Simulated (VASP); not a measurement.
Crystal: LiB.

```xyz
4
Lattice="4.0097 0.0000 0.0000 -2.0049 3.4725 0.0000 0.0000 0.0000 3.0954" Properties=species:S:1:pos:R:3 pbc="T T T"
B     0.0000    0.0000    2.3215
B     0.0000    0.0000    0.7738
Li    2.0049    1.1575    2.3215
Li    0.0000    2.3150    0.7738
```

The cell comes from a database or a generator and needn't be the stable form of this composition.

* Program: VASP 6.6.1
* Task: single point
* Functional: PBE
* Potentials or basis: VASP PAW PBE potentials, release 64 (B, Li_sv)
* Cutoff: 520 eV
* k mesh: 8 × 8 × 9
* Occupations: fermi-dirac, width 0.05 eV
* Spin: no spin polarisation

On this cell: largest force under 0.003 eV/Å; band gap on the k mesh none (metal or under the smearing width).

The same run follows on a disturbed copy (atoms moved at random, drawn with an rms of 0.05 Å):

```xyz
4
Lattice="4.0097 0.0000 0.0000 -2.0049 3.4725 0.0000 0.0000 0.0000 3.0954" Properties=species:S:1:pos:R:3 pbc="T T T"
B     0.0005    0.0296    2.3384
B    -0.0040   -0.0413    0.7559
Li    1.9571    1.1635    2.3219
Li    0.0066    2.2976    0.7653
```

**Question.** What changes?

**Answer.** The energy (extrapolated to zero smearing) moves by +9.5 meV/atom; largest force 1.419 eV/Å; band gap on the k mesh none (metal or under the smearing width).

Forces on the atoms (eV/Å):
```
B   -0.150 -0.290 -1.381
B    0.051  0.282  1.382
Li   0.180  0.055  0.022
Li  -0.081 -0.047 -0.023
```

Of two timed runs behind this (PBE single point; inputs of 4 atoms), the shorter took 16 s of wall time and the longer 79 s, on one MPI rank of AMD EPYC 9R45 (Zen 5). Launch command: `mpirun -np 1 vasp_std > vasp.out`. The hosts were shared with other jobs, which can slow a run.
